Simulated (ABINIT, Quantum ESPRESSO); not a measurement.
## PBE against PBEsol over 12 crystals

Computed electronic dielectric constant at each level. The value is the mean of the clamped-ion tensor's diagonal. Brackets give the space group and the cell's volume in Å³ per atom. Not every cell is the stable form of its formula. Spin polarisation and spin-orbit coupling are off unless named.

- PBE: Quantum ESPRESSO (GBRV 1.5 PBE) for NaF, LiF, NaCl, SiO2, LiH, BN, MgS, BP, BAs; Quantum ESPRESSO (PseudoDojo 0.4.1 SR PBE standard) for KF, CaO; ABINIT (PseudoDojo NC SR PBE v0.4.1 standard) for SiC; cutoffs 612 to 1143 eV; k meshes of 128 to 1000 points
- PBEsol: Quantum ESPRESSO (GBRV 1.5 PBEsol) for NaF, LiF, NaCl, SiO2, LiH, BN, MgS, BP, BAs; Quantum ESPRESSO (PseudoDojo 0.4.1 SR PBEsol standard) for KF, CaO; ABINIT (PseudoDojo NC SR PBEsol v0.4.1 standard) for SiC; cutoffs 612 to 1143 eV; k meshes of 128 to 1000 points

```csv
crystal,PBE,PBEsol
NaF (Fm-3m; 12.49),1.872,1.894
KF (Fm-3m; 19.07),1.981,2.004
LiF (Fm-3m; 8.17),2.050,2.075
NaCl (Fm-3m; 21.81),2.533,2.579
"SiO2 (P4_2/mnm, 6 atoms; 8.04)",3.477,3.511
CaO (Fm-3m; 13.89),3.777,3.831
LiH (Fm-3m; 8.45),4.252,4.480
BN (F-43m; 5.96),4.608,4.639
MgS (Fm-3m; 17.61),5.423,5.537
"SiC (P6_3mc, 4 atoms; 10.34)",7.102,7.227
BP (F-43m; 11.68),9.152,9.308
BAs (F-43m; 13.63),9.745,9.859
```

PBEsol lies above PBE in 12 of 12 crystals, with a median shift of +1.3 % (+0.7 % for BN to +5.4 % for LiH). The figures use the values as printed. Crystals with small gaps need finer meshes and spin-orbit coupling for this value. Values hold for the database cell as given, which isn't always the measured one. Columns can differ in potentials within a row, which adds scatter of its own.

Both functionals give the same ordering, from the weakly polarisable fluorides to the covalent boron pnictides. Tightly bound F 2p electrons and wide gaps keep the response small, while smaller gaps and strong interband transitions between bonding and antibonding states enhance it in BP and BAs. From BN through BP to BAs the constant rises even though the volume per atom grows, so the softer, more extended anion valence shell outweighs the dilution.

LiH shows that ionicity alone doesn't set the scale. At nearly the same volume per atom as LiF, its constant is about twice as large, because hydride holds its electrons in a diffuse, easily polarised 1s shell.

Since each row uses one cell, the PBEsol increase isn't the result of lattice contraction; it probably reflects slightly smaller gaps from the weaker gradient correction. Semilocal functionals generally overestimate electronic screening in such insulators, so the higher PBEsol values shouldn't be read as an improvement over PBE.

Wall times: Quantum ESPRESSO (22 runs, 2 to 6 atoms), 14 s to 4.6 min each. They ran on one thread of various AMD EPYC, Arm Neoverse and Intel Xeon processors. Each time covers all that its run computed. The hosts were shared with other jobs, which can slow a run. Quantum ESPRESSO was version 7.5.
